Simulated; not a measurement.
# ScGa3: properties at the relaxed cell

An exercise on one series of results from a longer session: the logs are not shown, and one member is left open.

Program: an electronic-structure code. Level of theory: DFT PBE, scalar-relativistic, plane waves, PAW. These are calculated values, not measurements.

1 further run of the same task is left out (set aside as unsound or not needed).

**Starting point**

Symmetry: Pm-3m, No. 221, cubic system. The conventional cell has a = 4.120 Å, b = 4.120 Å, c = 4.120 Å, α = 90.00°, β = 90.00°, γ = 90.00°. Sc (site symmetry m-3m) is surrounded by 12 Ga at 2.91 Å. Ga (site symmetry 4/mmm) is surrounded by 4 Sc at 2.91 Å and 8 Ga at 2.91 Å.

Structure file:

```cif
data_structure
_symmetry_space_group_name_H-M 'Pm-3m'
_symmetry_Int_Tables_number 221
_cell_length_a 4.1204
_cell_length_b 4.1204
_cell_length_c 4.1204
_cell_angle_alpha 90.000
_cell_angle_beta 90.000
_cell_angle_gamma 90.000
_cell_volume 69.95
loop_
_atom_site_label
_atom_site_type_symbol
_atom_site_symmetry_multiplicity
_atom_site_Wyckoff_symbol
_atom_site_fract_x
_atom_site_fract_y
_atom_site_fract_z
_atom_site_occupancy
Sc1 Sc 1 a 0.00000 0.00000 0.00000 1
Ga1 Ga 3 c 0.00000 0.50000 0.50000 1
```

It is the result of an earlier relaxation at this level (volume 17.49 Å³/atom; gap on the mesh: none (metal)).

Set-up of the first run:

Input file input.yaml:

```yaml
crystal:
  lattice:
    - [4.1203929685, 0.0, 0.0]
    - [0.0, 4.1203929685, 0.0]
    - [0.0, 0.0, 4.1203929685]
  atoms:
    - { symbol: Sc, position: [0.0, 0.0, 0.0] }
    - { symbol: Ga, position: [0.0, 0.5, 0.5] }
    - { symbol: Ga, position: [0.5, 0.0, 0.5] }
    - { symbol: Ga, position: [0.5, 0.5, 0.0] }
basis:
  ecutwfc: 420
kpoints:
  mp_grid: { grid: [10, 10, 10] }
hamiltonian:
  xc: pbesol
scf:
  occupations: { method: gaussian, width: 0.1 }
output:
  forces: true
  stress: true
  eigenvalues: true
relax:
  adjacent_minimum: "off"
  f_tol: 0.005
  max_steps: 50
  cell: { stress_tol: 0.05 }
```

On the command line:

```sh
$ dft run input.yaml --threads 1 --pin off --max-ram 2560MiB --backend cpu --events-out ev --progress --plain --runs-dir out
```

Among the steps run: Relaxing with PBEsol; Relaxing with PBE+D3(BJ); The cell under LDA; Relaxing with r2SCAN.

One table of the session follows, with a row left open; its other results are not shown here.

It belongs to the step «One structure, several functionals». 

| functional | a (Å) | b (Å) | c (Å) | volume (Å³/atom) |
| --- | --- | --- | --- | --- |
| PBE | 4.120 | 4.120 | 4.120 | 17.49 |
| PBEsol | 4.049 | 4.049 | 4.049 | 16.59 |
| PBE+D3(BJ) | 4.054 | 4.054 | 4.054 | 16.65 |
| LDA | ? | ? | ? | ? |
| r2SCAN | 4.075 | 4.075 | 4.075 | 16.92 |

Estimate the missing values for LDA.

As computed: a (Å): 3.998; b (Å): 3.998; c (Å): 3.998; volume (Å³/atom): 15.98. In the column «a (Å)» it is the lowest.

Wall-clock times with 4 atoms in the input, where recorded: PBE+D3(BJ) cell relaxation, 60 s; PBEsol cell relaxation, 61 s; LDA cell relaxation, 63 s; r2SCAN cell relaxation, 2.4 min. They ran on one thread of Arm Neoverse N1. Each time covers all that its run computed. The hosts were shared, and the program was a development build.
